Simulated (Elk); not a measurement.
## SnSb: Kohn–Sham core eigenvalues

```
Sn Sb
1.0
     0.00000    3.06931    3.06931
     3.06931    0.00000    3.06931
     3.06931    3.06931    0.00000
Sn Sb
1 1
Direct
  0.50000 0.50000 0.50000
  0.00000 0.00000 0.00000
```

Atom numbers follow the list: Sn1, Sb2.

Structure from Materials Project entry mp-10635 (possibly hypothetical), not relaxed further.

Computed with Elk 11.2.3 with local patches, DFT, PBE, all-electron APW+lo, Dirac cores, scalar-relativistic bands.

Settings: a Γ-centred 9×9×9 k mesh, Fermi–Dirac smearing of 0.0272 eV, R·Kmax = 8 on the mean sphere radius, lmax = 10, no spin polarisation; no run of a second program bears this one out, and levels, gaps and moments can depend on Elk's basis and start.

Levels are Kohn–Sham eigenvalues in eV below the Fermi level. Cores are solved by the Dirac equation on point nuclei, without Breit or QED terms; the bands are scalar-relativistic. These are initial-state values: measured binding energies are usually larger (except deep s levels of the heaviest atoms), while splittings and shifts carry over better.

Sn1 (sphere radius 2.60 bohr, 48.07 e inside): 1s 28991.5, 2s 4371.8, 2p1/2 4083.3, 2p3/2 3852.6, 3s 840.18, 3p1/2 723.00, 3p3/2 680.87, 3d3/2 473.84, 3d5/2 465.14, 4s 129.41
Sb2 (sphere radius 2.60 bohr, 49.00 e inside): 1s 30280.5, 2s 4602.4, 2p1/2 4305.3, 2p3/2 4053.4, 3s 898.54, 3p1/2 777.12, 3p3/2 730.66, 3d3/2 516.35, 3d5/2 506.70, 4s 143.96, 4p1/2 102.92, 4p3/2 94.33

What are the spin–orbit splittings of the core shells of Sn1?

2p 230.7 eV, 3p 42.1 eV, 3d 8.7 eV.

Shifts from these values (positive: deeper below the Fermi level) under changes of the run:

| change | Sn1 1s (eV) | Sn1 4s (eV) | Sb2 1s (eV) | Sb2 4p3/2 (eV) |
| --- | --- | --- | --- | --- |
| volume scaled by 1.03 | -0.01 | -0.02 | -0.02 | -0.03 |
| functional AM05 | -31.81 | ? | ? | -0.23 |

Fill in "Sn1 4s (eV)" for the row "functional AM05".

-0.31.

What belongs in the row "functional AM05", column "Sb2 1s (eV)"?

-32.60.

Cost: 3 timed runs behind this (inputs of 2 atoms) took 43 to 63 s of wall time each, on one thread of Arm Neoverse N1 (where recorded). Some hosts were shared, so the times are rough.
